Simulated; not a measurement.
## From barrier to diffusion: H in AlGaN2

Computed with DFT PBE, scalar-relativistic, plane waves, PAW. (420 eV cutoff, 2×2×2 k-mesh, shifted by half a step, Gaussian smearing of 0.02 eV, no spin polarisation)

Host crystal, relaxed:

```
Al Ga N
1.0
     3.17222    0.00000    0.00000
    -1.58611    2.74722    0.00000
     0.00000    0.00000    5.14278
Al Ga N
1 1 2
Direct
  0.00000 0.00000 0.99930
  0.66667 0.33333 0.49727
  0.66667 0.33333 0.11166
  0.00000 0.00000 0.62817
```

In a supercell of 16 host sites with charge +1, interstitial H hops to an equivalent place, moving 1.22 Å. Climbing-image nudged elastic band at fixed cell; the order of the saddle wasn't checked, and the small cell leaves errors of about a tenth of an eV. Zero-point motion and tunnelling, which matter for H, are left out.

| image | path (Å) | E − E(0) (eV) |
| --- | --- | --- |
| 0 | 0.00 | 0.000 |
| 1 | 0.29 | 0.052 |
| 2 | 0.58 | 0.344 |
| 3 | 0.87 | 0.841 |
| 4 | 1.16 | 0.344 |
| 5 | 1.45 | 0.052 |
| 6 | 1.74 | 0.000 |

**Question.** What are the barriers forward and back, and what attempt frequency does the shape suggest?

**Answer.** Forward 0.84 eV, back 0.84 eV, the ends being level. For a sinusoidal profile E_b sin²(πx/l), with the H atom alone moving, ν = (1/l)√(E_b/2m) = 5.2×10¹³ s⁻¹, within an order of magnitude of the customary 10¹³ s⁻¹; a true prefactor needs the vibrations at the minimum and at the saddle.

**Question.** With ν = 10¹³ s⁻¹, give the forward jump rate along this one path, the wait 1/k for that jump, the diffusivity D ≈ l²k and the distance √(Dt) covered in an hour at 300, 600 and 1000 K, taking the host as solid throughout.

**Answer.** k = ν exp(−E_b/k_BT):
```
T (K) k (1/s) wait (s) D (cm²/s)  √(Dt) in 1 h (nm)
  300    0.076        13  1.1×10⁻¹⁷                2.0
  600  8.7×10⁵  1.2×10⁻⁶  1.3×10⁻¹⁰               6797
 1000  5.8×10⁸  1.7×10⁻⁹   8.6×10⁻⁸            1.8×10⁵
```

D = l²k holds for six equivalent jumps in three dimensions (z l²k/6) and is a scale otherwise. Long-range transport needs a connected net of such jumps, and traps slow it. D is that of an interstitial already there. An error of 0.1 eV in the barrier changes k by a factor of 48 at 300 K and 3.2 at 1000 K.

Cost: 1 run of about 2.5 core-minutes, on Oxide Virtual Turin-like Processor (Zen 5) (shared hosts).